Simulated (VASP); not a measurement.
Here is a VASP 6.6.1 calculation.

Contents of INCAR:

```
SYSTEM = HfS2
PREC     = Accurate       ! precision mode
ENCUT    = 520            ! plane-wave cutoff, eV
EDIFF    = 1E-7           ! SCF threshold, eV
ISMEAR   = 0              ! smearing method
SIGMA    = 0.011          ! smearing width, eV
LREAL    = .False.        ! projectors in reciprocal space
LASPH    = .True.         ! aspherical terms in the spheres
NELM     = 60             ! most SCF steps
ALGO     = Fast           ! electronic algorithm
ISIF     = 2              ! what is computed and relaxed
LWAVE    = .False.        ! write WAVECAR
LCHARG   = .True.         ! write CHGCAR
GGA      = PE             ! functional
LELF     = .True.         ! ELF
LVHAR    = .True.       
NBANDS   = 18             ! bands
```

Contents of KPOINTS:

```
regular mesh
0
Gamma
  8 8 5
  0 0 0
```

The input POSCAR:

```
HfS2
1.0
    3.6396641800      0.0000000000      0.0000000000
   -1.8198320900      3.1520416411      0.0000000000
    0.0000000000      0.0000000000      6.0555624700
Hf S
1 2
Direct
    0.0000000000      0.0000000000      0.0000000000
    0.3333333333      0.6666666667      0.2360479500
    0.6666666667      0.3333333333      0.7639520500
```

Potentials or basis: VASP PAW PBE potentials, release 64 (Hf_pv, S).

Launch:

```sh
$ cat potpaw_PBE.64/Hf_pv/POTCAR potpaw_PBE.64/S/POTCAR > POTCAR
$ mpirun -np 1 vasp_std > vasp.out
```

(1) Predict the pressure.

(2) Estimate the largest force.

(3) What does it give for the band gap on the k mesh?

Answers

(1) 1.3 GPa.

(2) 0.149 eV/Å.

(3) 1.22 eV, indirect (least direct gap 1.93 eV).

Caveat: spin-orbit coupling is left out, which moves the levels of the heavy elements; an odd mesh through Γ misses points on the zone boundary, where band edges often lie; this functional lacks dispersion, which binds the layers, so the pressure and a relaxed spacing across them are unreliable.

The gap isn't set beside the measured one, since this odd mesh misses points on the zone boundary.

The PBE single point behind this (3 atoms in its input) took 44 s of wall time on one MPI rank of Intel Xeon Platinum 8488C (Sapphire Rapids). The host was shared with other jobs, which can slow a run.
